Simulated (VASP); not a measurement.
The system is NbIr.

```xyz
2
Lattice="2.8503 0.0000 0.0000 0.0000 2.8503 0.0000 0.0000 0.0000 3.8610" Properties=species:S:1:pos:R:3 pbc="T T T"
Ir    0.0000    0.0000    0.0000
Nb    1.4252    1.4252    1.9305
```

```yaml
Program: VASP 6.6.1
Task: relaxation of cell and atoms
Functional: PBE
Potentials_or_basis: VASP PAW PBE potentials, release 64 (Ir, Nb_pv)
Cutoff: 600 eV
k_mesh: 9 × 9 × 7
Occupations: fermi-dirac, width 0.05 eV
Spin: no spin polarisation
```

At the start: pressure 8.7 GPa; volume 15.68 Å³/atom.

Question: Where does the relaxation end?

Answer: Over 5 steps the energy falls by 13.6 meV/atom and the volume is 16.17 Å³/atom (+3.1 %); space group P4/mmm (No. 123, to 0.05 Å).

The path:
| step | energy change (eV) | largest force (eV/Å) | pressure (GPa) | volume (Å³) |
| --- | --- | --- | --- | --- |
| 1 | 0.0000 | 0.0000 | 8.70 | 31.37 |
| 2 | 0.1711 | 0.0000 | -19.09 | 35.39 |
| 3 | -0.0267 | 0.0000 | -0.38 | 32.40 |
| 4 | -0.0268 | 0.0000 | -0.06 | 32.37 |
| 5 | -0.0271 | 0.0000 | 0.00 | 32.35 |

Final structure:
```cif
data_structure
_symmetry_space_group_name_H-M 'P 1'
_symmetry_Int_Tables_number 1
_cell_length_a 2.8727
_cell_length_b 2.8727
_cell_length_c 3.9200
_cell_angle_alpha 90.000
_cell_angle_beta 90.000
_cell_angle_gamma 90.000
_cell_volume 32.35
loop_
_atom_site_label
_atom_site_type_symbol
_atom_site_fract_x
_atom_site_fract_y
_atom_site_fract_z
_atom_site_occupancy
Ir1 Ir 0.00000 0.00000 0.00000 1
Nb1 Nb 0.50000 0.50000 0.50000 1
```

Run time: the PBE cell relaxation behind this (2 atoms in its input) took 42 s of wall time on one MPI rank of Intel Xeon 6975P-C (Granite Rapids). The command was `mpirun -np 1 vasp_std > vasp.out`. The host was shared with other jobs.
